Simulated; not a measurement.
## SrHI

```yaml
crystal:
  lattice:
    - [4.37100, 0.00000, 0.00000]
    - [0.00000, 4.37100, 0.00000]
    - [0.00000, 0.00000, 8.45000]
  atoms:
    - { symbol: Sr, position: [0.00000, 0.50000, 0.20000] }
    - { symbol: Sr, position: [0.50000, 0.00000, 0.80000] }
    - { symbol: H, position: [0.00000, 0.00000, 0.00000] }
    - { symbol: H, position: [0.50000, 0.50000, 0.00000] }
    - { symbol: I, position: [0.00000, 0.50000, 0.70000] }
    - { symbol: I, position: [0.50000, 0.00000, 0.30000] }
```

Atoms are numbered in the order listed.

The cell comes from COD entry 9009184, which wasn't checked; take it as a given geometry.

Spin–orbit coupling is left out, though it moves levels of the heavy atoms by tenths of an eV or more.

Methods: DFT, PBE, all-electron LAPW, scalar-relativistic; DFT, PBE, PAW with the program's default frozen-core files, scalar-relativistic.

For LAPW: a Γ-centred 5×5×3 k mesh, Fermi–Dirac smearing of 0.02 eV, basis error target 1 meV/atom, no spin polarisation. PAW takes a cutoff of 420 eV at this cell. The runs share mesh, smearing and spin set-up. Values come from LAPW unless marked.

```json
{
  "Pressure at this cell": "12.4 kbar",
  "Band gap": "2.21 eV, direct at Z (0, 0, 0.5)",
  "Stress xx, yy, zz (compression positive)": "2.70, 2.70, -1.69 GPa",
  "Largest force": "1.763 eV/Å on Sr1",
  "Löwdin charges (with 0.53 e of the cell spilling out of the atomic basis, so their sizes and signs hang on that basis)": "Sr1 1.58, H3 -0.67, I5 -0.64 e",
  "Bader charges (from the PAW run)": "Sr1 +1.48, H3 -0.70, I5 -0.78 e",
  "Volume per atom": "26.91 Å³"
}
```

Cost: of two timed runs behind this (inputs of 6 atoms), the shorter took 19 s of wall time and the longer 46 s, on 2 threads (processor not recorded). The program was a development build.
